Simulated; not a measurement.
# YPt3 under changes of volume

One of the cells (16.842 Å³/atom); the others are scaled copies at fixed shape and fractional positions:

```
Pt Y
1.0
     4.06900    0.00000    0.00000
     0.00000    4.06900    0.00000
     0.00000    0.00000    4.06900
Pt Y
3 1
Cartesian
  2.0345 2.0345 0.0000
  2.0345 0.0000 2.0345
  0.0000 2.0345 2.0345
  0.0000 0.0000 0.0000
```

- Program: an electronic-structure code
- Functional: PBE
- Potentials or basis: built-in PAW
- Cutoff: 420 eV (not typed: the program's choice for these potentials)
- k mesh: 7 × 7 × 7
- Occupations: fermi-dirac, width 0.05 eV
- Spin: no spin polarisation

```csv
volume (Å³/atom),energy over the lowest point (meV/atom),pressure (GPa)
15.832,105.25,22.2
16.169,64.64,16.7
16.506,?,?
16.842,14.96,7.4
17.179,3.64,3.5
17.516,0.00,0.1
17.853,3.20,-3.0
```

What does the run at 16.506 Å³/atom give?

Energy over the lowest point 34.94 meV/atom; pressure 11.8 GPa.

Worked out: A Birch-Murnaghan fit of order 3 (a polynomial in V^(-2/3)) to the other rows has its minimum at 17.52 Å³/atom with B0 = V·E''(V) = 169 GPa and B' = 5.0. It gives 34.92 meV/atom at 16.506 Å³/atom, against the run's 34.94, and -dE/dV = 11.7 GPa, against 11.8.

Energies are extrapolated to zero smearing.

Timing: 7 timed runs behind this (PBE single point; inputs of 4 atoms) needed 1.5 to 2 s of wall time each (median 1.5 s), on 2 threads of Arm Neoverse V1. Launch command: `dft run input.yaml --threads 2 --pin off --max-ram 5120MiB --backend cpu --events-out ev --progress --plain --runs-dir out`. The hosts were shared with other jobs. The program was a development build.
